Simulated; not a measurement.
# NiTe (P6_3/mmc): one cell, many starting occupations (series 2), part 2 of 2

DFT+U has many self-consistent solutions. How far apart do the states of NiTe (P6_3/mmc) lie when only the starting occupations change? Cell and atoms stay fixed.

DFT PBE+U (U = 3 eV, J = 0.9 eV on Ni d), plane waves, PAW. Earlier steps stand in the parts before.

## 4. Random orbitals: single harmonics, first filling

Input file input.yaml:

```yaml
crystal:
  lattice:
    - [3.95699875, 0.0, 0.0]
    - [-1.97849938, 3.42686144, 5.35399979]
    - [0.0, 0.0, 10.70799958]
  atoms:
    - { symbol: Ni, position: [0.0, 0.0, 0.0], spin: 2.0 }
    - { symbol: Ni, position: [0.0, 0.0, 0.25], spin: 2.0 }
    - { symbol: Te, position: [0.3333333333, 0.6666666667, 0.7916666667] }
    - { symbol: Te, position: [0.6666666667, 0.3333333333, 0.2083333334] }
    - { symbol: Ni, position: [0.0, 0.0, 0.5], spin: -2.0 }
    - { symbol: Ni, position: [0.0, 0.0, 0.75], spin: -2.0 }
    - { symbol: Te, position: [0.3333333333, 0.6666666667, 0.2916666666] }
    - { symbol: Te, position: [0.6666666667, 0.3333333333, 0.7083333334] }
basis:
  ecutwfc: 420
  ecutrho_ratio: 4
kpoints:
  mp_grid: { grid: [6, 6, 6] }
hamiltonian:
  xc: pbe
  hubbard:
    sites:
      - { site: 0, l: d, u: 3.0, j: 0.9, starting_ns: [{ spin: up, occupation_matrix: s0up }, { spin: down, occupation_matrix: s0down }] }
      - { site: 1, l: d, u: 3.0, j: 0.9, starting_ns: [{ spin: up, occupation_matrix: s1up }, { spin: down, occupation_matrix: s1down }] }
      - { site: 4, l: d, u: 3.0, j: 0.9, starting_ns: [{ spin: up, occupation_matrix: s4up }, { spin: down, occupation_matrix: s4down }] }
      - { site: 5, l: d, u: 3.0, j: 0.9, starting_ns: [{ spin: up, occupation_matrix: s5up }, { spin: down, occupation_matrix: s5down }] }
    occupation_matrices:
      s0up:
        matrix:
          - [0.97, 0.0, 0.0, 0.0, 0.0]
          - [0.0, 0.97, 0.0, 0.0, 0.0]
          - [0.0, 0.0, 0.97, 0.0, 0.0]
          - [0.0, 0.0, 0.0, 0.97, 0.0]
          - [0.0, 0.0, 0.0, 0.0, 0.97]
      s0down:
        matrix:
          - [0.02, 0.0, 0.0, 0.0, 0.0]
          - [0.0, 0.97, 0.0, 0.0, 0.0]
          - [0.0, 0.0, 0.97, 0.0, 0.0]
          - [0.0, 0.0, 0.0, 0.97, 0.0]
          - [0.0, 0.0, 0.0, 0.0, 0.02]
      s1up:
        matrix:
          - [0.97, 0.0, 0.0, 0.0, 0.0]
          - [0.0, 0.97, 0.0, 0.0, 0.0]
          - [0.0, 0.0, 0.97, 0.0, 0.0]
          - [0.0, 0.0, 0.0, 0.97, 0.0]
          - [0.0, 0.0, 0.0, 0.0, 0.97]
      s1down:
        matrix:
          - [0.02, 0.0, 0.0, 0.0, 0.0]
          - [0.0, 0.97, 0.0, 0.0, 0.0]
          - [0.0, 0.0, 0.97, 0.0, 0.0]
          - [0.0, 0.0, 0.0, 0.97, 0.0]
          - [0.0, 0.0, 0.0, 0.0, 0.02]
      s4up:
        matrix:
          - [0.02, 0.0, 0.0, 0.0, 0.0]
          - [0.0, 0.97, 0.0, 0.0, 0.0]
          - [0.0, 0.0, 0.97, 0.0, 0.0]
          - [0.0, 0.0, 0.0, 0.02, 0.0]
          - [0.0, 0.0, 0.0, 0.0, 0.97]
      s4down:
        matrix:
          - [0.97, 0.0, 0.0, 0.0, 0.0]
          - [0.0, 0.97, 0.0, 0.0, 0.0]
          - [0.0, 0.0, 0.97, 0.0, 0.0]
          - [0.0, 0.0, 0.0, 0.97, 0.0]
          - [0.0, 0.0, 0.0, 0.0, 0.97]
      s5up:
        matrix:
          - [0.02, 0.0, 0.0, 0.0, 0.0]
          - [0.0, 0.97, 0.0, 0.0, 0.0]
          - [0.0, 0.0, 0.02, 0.0, 0.0]
          - [0.0, 0.0, 0.0, 0.97, 0.0]
          - [0.0, 0.0, 0.0, 0.0, 0.97]
      s5down:
        matrix:
          - [0.97, 0.0, 0.0, 0.0, 0.0]
          - [0.0, 0.97, 0.0, 0.0, 0.0]
          - [0.0, 0.0, 0.97, 0.0, 0.0]
          - [0.0, 0.0, 0.0, 0.97, 0.0]
          - [0.0, 0.0, 0.0, 0.0, 0.97]
    ns_hold: { iters: 5 }
scf:
  occupations: { method: gaussian, width: 0.05 }
  lower_state_search: "off"
  max_iter: 150
output:
  forces: true
  stress: true
  eigenvalues: true
  populations: true
  hubbard:
    sites:
      - { site: 0, l: d }
      - { site: 1, l: d }
      - { site: 4, l: d }
      - { site: 5, l: d }
magnetization:
  spin_polarized: true
```

The typed matrices put 0.97 on the chosen orbitals and 0.02 on the others, and are held for 5 cycles.

On the command line:

```sh
dft run input.yaml --threads 4 --pin off --max-ram 6144MiB --backend cpu --events-out ev --progress --plain --runs-dir out
```

What it wrote, cut to the lines that bear on the results:

```text
Warning: crystal.symmetry: narrowed to the stabiliser of the occupation matrices — unitary ops 4 → 2, anti-unitary 4 → 0; lowered by the specified shells (site 0, l: d), (site 1, l: d), (site 4, l: d), (site 5, l: d); largest admitted image defect 2.8e-9, smallest excluded 9.5e-1 — at a [...]
Warning: RAYON_NUM_THREADS=4 ignored (pool sized by the plan → 4); use --threads N
Ni: projections on atomic orbitals take those of the free atom [Ne] 3s2 3p6 3d8 4s2, of charge +0.00 (hamiltonian.pseudopotentials.projection_atoms); the dataset's partial waves leave at most 1.6e-6 of an orbital's norm unspanned inside its sphere
Te: projections on atomic orbitals take those of the free atom [Kr] 4d10 5s2 5p4, of charge +0.00 (hamiltonian.pseudopotentials.projection_atoms); the dataset's partial waves leave at most 7.8e-6 of an orbital's norm unspanned inside its sphere
[...]
Pseudopotentials: kind: paw
Pseudopotential: Ni, paw, valence charge 18, recommended cutoff 420 eV (normal), Ni.paw
Pseudopotential: Te, paw, valence charge 16, recommended cutoff 420 eV (normal), Te.paw
Functional definition: PBE
[...]
Crystal: 8 atoms, lattice volume = 145.201 Å³
Basis set: ecut = 420 eV, 2845 PW (Γ), exchange–correlation on 54×90×144 points (8 copies of the dense FFT grid, shifted against one another)
[...]
WARN: the starting moments were not kept: the SCF closed with an absolute magnetisation of 4.2e-5 μB, where they sum to 8 μB in size (4 sites). That is at most 0.1 of that sum. Measured as dr2_m measures the in/out step, that magnetisation stands 1.3e-9 eV from none, at or under the [...]
WARN: hamiltonian.hubbard: on 4 of 8 specified blocks the occupation matrix of this SCF's result fails the test of the specified filling. At site 0 ↓ (sites count from 0 in the list of atoms of the cell that this SCF solves) the least filled combination of the orbitals specified full has [...]
  Ni4 d_3D: site group D3d (-3m); on the run's cell C2h (2/m)
  Ni4 d_3D up     Tr n = 4.5092  λ = 0.828 0.829 0.930 0.961 0.961  [xz 0.55 Eg(1.00)/Bg(1.00) | yz 0.56 Eg(1.00)/Ag(1.00) | z2 1.00 A1g(1.00)/Ag(1.00) | 2× x2-y2 0.28 Eg(1.00)/Ag(0.50)]
  Ni4 d_3D dn     Tr n = 4.5092  λ = 0.828 0.829 0.930 0.961 0.961  [xz 0.55 Eg(1.00)/Bg(1.00) | yz 0.56 Eg(1.00)/Ag(1.00) | z2 1.00 A1g(1.00)/Ag(1.00) | 2× x2-y2 0.28 Eg(1.00)/Ag(0.50)]
  specified occupation → Ni4 d_3D up: matrix, ‖Δ‖_F = 1.2824, Tr Δ = -1.5592, displaced = 1.0183, d_λ = 1.1437; orbital distance = 1.7675
  specified occupation → Ni4 d_3D dn: matrix, ‖Δ‖_F = 0.2048, Tr Δ = +0.3408, displaced = 0.1704, d_λ = 0.2048; orbital distance = 0.0000
  Ni5 d_3D: site group D3d (-3m); on the run's cell C2h (2/m)
  Ni5 d_3D up     Tr n = 4.5092  λ = 0.828 0.829 0.930 0.961 0.961  [xz 0.55 Eg(1.00)/Bg(1.00) | yz 0.56 Eg(1.00)/Ag(1.00) | z2 1.00 A1g(1.00)/Ag(1.00) | 2× x2-y2 0.28 Eg(1.00)/Ag(0.50)]
  Ni5 d_3D dn     Tr n = 4.5092  λ = 0.828 0.829 0.930 0.961 0.961  [xz 0.55 Eg(1.00)/Bg(1.00) | yz 0.56 Eg(1.00)/Ag(1.00) | z2 1.00 A1g(1.00)/Ag(1.00) | 2× x2-y2 0.28 Eg(1.00)/Ag(0.50)]
  specified occupation → Ni5 d_3D up: matrix, ‖Δ‖_F = 1.2701, Tr Δ = -1.5592, displaced = 1.0020, d_λ = 1.1437; orbital distance = 1.6957
  specified occupation → Ni5 d_3D dn: matrix, ‖Δ‖_F = 0.2048, Tr Δ = +0.3408, displaced = 0.1704, d_λ = 0.2048; orbital distance = 0.0000
  Tr n, λ and their labels are of the run-group-symmetrised matrices; stabiliser: 32 of 32 elements of G0×{1,Θ} (closed), max defect 1.9e-5 at τ = 1.0e-4
```

Run time: 3.3 min. Hardware: 4 threads of Arm Neoverse V1, shared host; peak memory 1.6 GiB.

End state: no gap, pressure 2.3 GPa, no moment over 0.05 μB in any sphere, largest force component 0.01 eV/Å, 2 symmetry operations imposed. The program reports that the typed filling wasn't kept.

How the shells are filled (orbitals counted by the eigenvalues of the occupation matrices):

```
         shell  channel  electrons  over 0.8  0.2 to 0.8  under 0.2
Ni 3d (atom 1)       up       4.51         5           0          0
Ni 3d (atom 1)     down       4.51         5           0          0
```

## 5. Random orbitals: drawn by pairs, first filling

input.yaml, as its differences from that of step 4:

```diff
@@ -37,5 +37,5 @@
         matrix:
-          - [0.02, 0.0, 0.0, 0.0, 0.0]
-          - [0.0, 0.97, 0.0, 0.0, 0.0]
-          - [0.0, 0.0, 0.97, 0.0, 0.0]
+          - [0.97, 0.0, 0.0, 0.0, 0.0]
+          - [0.0, 0.73413, -0.41042, 0.0, 0.0]
+          - [0.0, -0.41042, 0.25587, 0.0, 0.0]
           - [0.0, 0.0, 0.0, 0.97, 0.0]
@@ -51,5 +51,5 @@
         matrix:
-          - [0.02, 0.0, 0.0, 0.0, 0.0]
-          - [0.0, 0.97, 0.0, 0.0, 0.0]
-          - [0.0, 0.0, 0.97, 0.0, 0.0]
+          - [0.97, 0.0, 0.0, 0.0, 0.0]
+          - [0.0, 0.73413, -0.41042, 0.0, 0.0]
+          - [0.0, -0.41042, 0.25587, 0.0, 0.0]
           - [0.0, 0.0, 0.0, 0.97, 0.0]
@@ -58,7 +58,7 @@
         matrix:
-          - [0.02, 0.0, 0.0, 0.0, 0.0]
-          - [0.0, 0.97, 0.0, 0.0, 0.0]
-          - [0.0, 0.0, 0.97, 0.0, 0.0]
-          - [0.0, 0.0, 0.0, 0.02, 0.0]
-          - [0.0, 0.0, 0.0, 0.0, 0.97]
+          - [0.97, 0.0, 0.0, 0.0, 0.0]
+          - [0.0, 0.73413, -0.41042, 0.0, 0.0]
+          - [0.0, -0.41042, 0.25587, 0.0, 0.0]
+          - [0.0, 0.0, 0.0, 0.97, 0.0]
+          - [0.0, 0.0, 0.0, 0.0, 0.02]
       s4down:
@@ -72,7 +72,7 @@
         matrix:
-          - [0.02, 0.0, 0.0, 0.0, 0.0]
-          - [0.0, 0.97, 0.0, 0.0, 0.0]
-          - [0.0, 0.0, 0.02, 0.0, 0.0]
+          - [0.97, 0.0, 0.0, 0.0, 0.0]
+          - [0.0, 0.73413, -0.41042, 0.0, 0.0]
+          - [0.0, -0.41042, 0.25587, 0.0, 0.0]
           - [0.0, 0.0, 0.0, 0.97, 0.0]
-          - [0.0, 0.0, 0.0, 0.0, 0.97]
+          - [0.0, 0.0, 0.0, 0.0, 0.02]
       s5down:
```

The typed matrices put 0.97 on the chosen orbitals and 0.02 on the others, and are held for 5 cycles.

On the command line:

```sh
dft run input.yaml --threads 4 --pin off --max-ram 6144MiB --backend cpu --events-out ev --progress --plain --runs-dir out
```

What it wrote, cut to the lines that bear on the results:

```text
Warning: crystal.symmetry: narrowed to the stabiliser of the occupation matrices — unitary ops 4 → 2, anti-unitary 4 → 2; lowered by the specified shells (site 0, l: d), (site 1, l: d), (site 4, l: d), (site 5, l: d); largest admitted image defect 1.3e-15, smallest excluded 8.2e-1 — at a [...]
Warning: RAYON_NUM_THREADS=4 ignored (pool sized by the plan → 4); use --threads N
Ni: projections on atomic orbitals take those of the free atom [Ne] 3s2 3p6 3d8 4s2, of charge +0.00 (hamiltonian.pseudopotentials.projection_atoms); the dataset's partial waves leave at most 1.6e-6 of an orbital's norm unspanned inside its sphere
Te: projections on atomic orbitals take those of the free atom [Kr] 4d10 5s2 5p4, of charge +0.00 (hamiltonian.pseudopotentials.projection_atoms); the dataset's partial waves leave at most 7.8e-6 of an orbital's norm unspanned inside its sphere
[...]
[... 4 set-up lines as earlier in the session ...]
[...]
Crystal: 8 atoms, lattice volume = 145.201 Å³
Basis set: ecut = 420 eV, 2845 PW (Γ), exchange–correlation on 54×90×144 points (8 copies of the dense FFT grid, shifted against one another)
[...]
WARN: the starting moments were not kept: the SCF closed with an absolute magnetisation of 4.0e-5 μB, where they sum to 8 μB in size (4 sites). That is at most 0.1 of that sum. Measured as dr2_m measures the in/out step, that magnetisation stands 8.0e-10 eV from none, at or under the [...]
WARN: hamiltonian.hubbard: on 4 of 8 specified blocks the occupation matrix of this SCF's result fails the test of the specified filling. At site 0 ↓ (sites count from 0 in the list of atoms of the cell that this SCF solves) the least filled combination of the orbitals specified full has [...]
  specified occupation → Ni1 d_3D dn: matrix, ‖Δ‖_F = 1.2487, Tr Δ = -1.5592, displaced = 0.9758, d_λ = 1.1437; orbital distance = 1.4096
  Ni4 d_3D: site group D3d (-3m); on the run's cell C2h (2/m)
  Ni4 d_3D up     Tr n = 4.5092  λ = 0.828 0.829 0.930 0.961 0.961  [2× yz 0.28 Eg(1.00)/Ag(0.50) | z2 1.00 A1g(1.00)/Ag(1.00) | 2× x2-y2 0.28 Eg(1.00)/Ag(0.50)]
  Ni4 d_3D dn     Tr n = 4.5092  λ = 0.828 0.829 0.930 0.961 0.961  [2× yz 0.28 Eg(1.00)/Ag(0.50) | z2 1.00 A1g(1.00)/Ag(1.00) | 2× x2-y2 0.28 Eg(1.00)/Ag(0.50)]
  specified occupation → Ni4 d_3D up: matrix, ‖Δ‖_F = 1.2487, Tr Δ = -1.5592, displaced = 0.9758, d_λ = 1.1437; orbital distance = 1.4096
  specified occupation → Ni4 d_3D dn: matrix, ‖Δ‖_F = 0.2048, Tr Δ = +0.3408, displaced = 0.1704, d_λ = 0.2048; orbital distance = 0.0000
  Ni5 d_3D: site group D3d (-3m); on the run's cell C2h (2/m)
  Ni5 d_3D up     Tr n = 4.5092  λ = 0.828 0.829 0.930 0.961 0.961  [2× yz 0.28 Eg(1.00)/Ag(0.50) | z2 1.00 A1g(1.00)/Ag(1.00) | 2× x2-y2 0.28 Eg(1.00)/Ag(0.50)]
  Ni5 d_3D dn     Tr n = 4.5092  λ = 0.828 0.829 0.930 0.961 0.961  [2× yz 0.28 Eg(1.00)/Ag(0.50) | z2 1.00 A1g(1.00)/Ag(1.00) | 2× x2-y2 0.28 Eg(1.00)/Ag(0.50)]
  specified occupation → Ni5 d_3D up: matrix, ‖Δ‖_F = 1.2487, Tr Δ = -1.5592, displaced = 0.9758, d_λ = 1.1437; orbital distance = 1.4096
  specified occupation → Ni5 d_3D dn: matrix, ‖Δ‖_F = 0.2048, Tr Δ = +0.3408, displaced = 0.1704, d_λ = 0.2048; orbital distance = 0.0000
  Tr n, λ and their labels are of the run-group-symmetrised matrices; stabiliser: 32 of 32 elements of G0×{1,Θ} (closed), max defect 1.2e-5 at τ = 2.0e-4
```

Wall time 77 s (4 threads of Arm Neoverse V1, shared host); peak memory 1.5 GiB.

It ends with no gap, pressure 2.3 GPa, no moment over 0.05 μB in any sphere, largest force component 0.01 eV/Å, 2 symmetry operations imposed. The program reports that the typed filling wasn't kept.

The shells' filling, with natural orbitals sorted by occupation:

```csv
shell,channel,electrons,over 0.8,0.2 to 0.8,under 0.2
Ni 3d (atom 1),up,4.51,5,0,0
Ni 3d (atom 1),down,4.51,5,0,0
```

## 6. Results

The summary covers parts 1 to 2.

Energies count from the lowest free state and have the smearing extrapolated to zero.

| start | energy (meV/atom) | gap (eV) | pressure (GPa) | largest moment (μB) | SCF cycles | time |
| --- | --- | --- | --- | --- | --- | --- |
| from atoms, default search | 0.0 | metal | 2.3 | 0.00 | 21 | 50 s |
| natural orbitals of the symmetric run, filled by rank (earlier series) | 0.0 | metal | 2.3 | 0.00 | 30 | 69 s |
| random orbitals: single harmonics, first filling | 0.0 | metal | 2.3 | 0.00 | 41 | 3.3 min |
| random orbitals: drawn by pairs, first filling | 0.0 | metal | 2.3 | 0.00 | 24 | 77 s |
| random orbitals: drawn by pairs, first filling | 0.0 | metal | 2.3 | 0.00 | 40 | 5.1 min |

The 5 free runs end within about 1 meV/atom of each other. The run with the program's default settings reaches the lowest one found. The lowest state found need not be the ground state, and the geometry wasn't relaxed for any of them.
